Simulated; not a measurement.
## How much do the gradients of K3AsSe4 depend on the method?

Cell: a computed structure from the Materials Project (it need not be an observed phase), taken as it stands.

```cif
data_structure
_symmetry_space_group_name_H-M 'P 1'
_symmetry_Int_Tables_number 1
_cell_length_a 9.4898
_cell_length_b 10.9881
_cell_length_c 9.9091
_cell_angle_alpha 90.000
_cell_angle_beta 90.000
_cell_angle_gamma 90.000
_cell_volume 1033.28
loop_
_atom_site_label
_atom_site_type_symbol
_atom_site_fract_x
_atom_site_fract_y
_atom_site_fract_z
_atom_site_occupancy
K1 K 0.64024 0.25000 0.41911 1
K2 K 0.14024 0.25000 0.08089 1
K3 K 0.35976 0.75000 0.58089 1
K4 K 0.85976 0.75000 0.91911 1
K5 K 0.56819 0.95477 0.19475 1
K6 K 0.06819 0.54523 0.30525 1
K7 K 0.43181 0.45477 0.80525 1
K8 K 0.93181 0.04523 0.69475 1
K9 K 0.43181 0.04523 0.80525 1
K10 K 0.93181 0.45477 0.69475 1
K11 K 0.56819 0.54523 0.19475 1
K12 K 0.06819 0.95477 0.30525 1
As13 As 0.72237 0.25000 0.97616 1
As14 As 0.22237 0.25000 0.52384 1
As15 As 0.27763 0.75000 0.02384 1
As16 As 0.77763 0.75000 0.47616 1
Se17 Se 0.84981 0.42460 0.02880 1
Se18 Se 0.34981 0.07540 0.47120 1
Se19 Se 0.15019 0.92460 0.97120 1
Se20 Se 0.65019 0.57540 0.52880 1
Se21 Se 0.15019 0.57540 0.97120 1
Se22 Se 0.65019 0.92460 0.52880 1
Se23 Se 0.84981 0.07540 0.02880 1
Se24 Se 0.34981 0.42460 0.47120 1
Se25 Se 0.67582 0.25000 0.74634 1
Se26 Se 0.17582 0.25000 0.75366 1
Se27 Se 0.32418 0.75000 0.25366 1
Se28 Se 0.82418 0.75000 0.24634 1
Se29 Se 0.50854 0.25000 0.09433 1
Se30 Se 0.00854 0.25000 0.40567 1
Se31 Se 0.49146 0.75000 0.90567 1
Se32 Se 0.99146 0.75000 0.59433 1
```

Atoms are numbered from 1 in the order listed; like atoms form one site, named after its first atom.

First run. Computed with an electronic-structure code: DFT, PBE, plane waves and PAW, scalar-relativistic, 420 eV cutoff, Γ-centred 3×3×3 k-points, Fermi–Dirac smearing 0.02 eV.

```tsv
site	atom	V_zz (10²¹ V/m²)	η
K1	1	-0.87	0.30
K5	5	1.33	0.81
As	13	-2.45	0.77
Se17	17	51.5	0.04
Se25	25	49.2	0.00
Se29	29	47.4	0.01
```

Second run. The same atoms and settings, except that the functional is r2SCAN and the cutoff is 500 eV.

Question: Given the first result, estimate the second.

Answer: 

```
site  atom   V_zz     η  change of V_zz
  K1     1  -0.96  0.35           -0.09
  K5     5   1.43  0.80           +0.10
  As    13  -2.59  0.79           -0.14
Se17    17   53.1  0.03           +1.61
Se25    25   50.8  0.01           +1.67
Se29    29   48.9  0.01           +1.54
```

The largest change of V_zz is on Se25, from 49.2 to 50.8. In per cent, |V_zz| changes by +7 to +10 on K, +6 on As, +3 on Se (all sites that start above 0.5).

For the first run: The largest force is 0.4 eV/Å, so the atoms aren't at the calculated equilibrium and relaxing them would move these values.

Timing: of two timed runs behind this (inputs of 32 atoms), the shorter took 4.4 min of wall time and the longer 18 min, on one thread of Arm Neoverse V2. Launch command: `dft run input.yaml --threads 1 --pin off --max-ram 3072MiB --backend cpu --events-out ev --progress --plain --runs-dir out`. The hosts were shared, and the program was a development build.
